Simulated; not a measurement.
**A point defect in BP**

Computed with an electronic-structure code, DFT PBE, scalar-relativistic, plane waves, PAW. Run with 420 eV cutoff, 2×2×2 k-mesh, shifted by half a step, Gaussian smearing of 0.01 eV, collinear spin.

Host crystal, relaxed:

```xyz
4
Lattice="3.1997 0.0000 0.0000 -1.5999 2.7711 0.0000 0.0000 0.0000 5.3056" Properties=species:S:1:pos:R:3 pbc="T T T"
B     1.5999    0.9237    2.6548
B     0.0000    1.8474    0.0020
P     1.5999    0.9237    4.6404
P     0.0000    1.8474    1.9876
```

Supercell of 36 atoms, rows in host cell vectors: 1 -1 1; 1 2 1; -2 -1 1. Atoms relax at the host's cell from a start displaced at random by 0.05 Å near the defect, so other minima may exist. The cell is small, so energies carry finite-size errors of tenths of an eV. The host's Kohn–Sham gap is 1.08 eV. Atoms are taken from and returned to the elements' standard states. Charged cells are corrected for image charges with the computed static dielectric tensor (mean 9.2) and aligned with the host's potential at far atoms (alignment terms reach 0.43 eV; the program doubts the alignment in some charges, where it is up to 0.43 eV). No band-filling term is added, and the Fermi level counts from the host's valence band top.

The defect is a foreign atom on a B site at (0.667, 0.333, 0.500) of the host cell.

```tsv
charge	E_f at the valence band top (eV)	over the neutral state (eV)	moment (μB)	largest move (Å)	atoms near the site
+1	3.76	-0.04	2.00	0.25	3 P at 2.19 Å, 1 P at 2.22 Å
0	3.80	0.00	3.00	0.25	3 P at 2.20 Å, 1 P at 2.21 Å
-1	4.86	1.07	3.50	0.28	2 P at 2.19 Å, 2 P at 2.20 Å
```

Among the charges computed the stable one is +1 at the valence band top, changing to 0 at 0.04 eV, changing to -1 at 1.07 eV. In charge -1 the cell has partly filled bands: a level of the defect may be part filled, the carrier may sit in the host's bands, or levels may cross between the k points, so transitions that involve it are doubtful. Without the alignment that the program doubts, the level (0/-1) would lie at 1.50 eV, outside the gap, so these runs don't decide whether the defect changes charge there. Fractional moments come from partly filled bands of the small cell.

(1) Which element is it? Judge by the nearest distance in charge 0 and covalent radii.
A. Cr
B. Ca
C. Na
D. Cs
E. F

## Answers

(1) A. The nearest neighbour is P at 2.20 Å, and the summed covalent radii with P are 2.83 Å for Ca, 2.46 Å for Cr, 3.51 Å for Cs, 1.64 Å for F, 2.73 Å for Na, so Cr fits best. Bonds can miss such sums by a tenth of an ångström or more.

This wurtzite form isn't the usual stable structure of the compound.

Timing: 7 of the runs behind this (inputs of 2 to 36 atoms) took 0.82 s to 1.8 min of wall time each (median 17 s), on 1 to 8 threads of Arm Neoverse V1 or Intel Xeon Platinum 8259CL (Skylake/Cascade Lake), where recorded. Among them: PBE single point, 3.5 s on 4 threads; PBE relaxation (3 runs), 66 s to 1.8 min each on 4 threads. Launch command of the longest: `dft run input.yaml --threads 4 --pin off --max-ram 10240MiB --backend cpu --events-out ev --progress --plain --runs-dir out`. The times give a sense of scale, and aren't a controlled comparison. Some machines were shared, so the times are rough. The program was a development build.
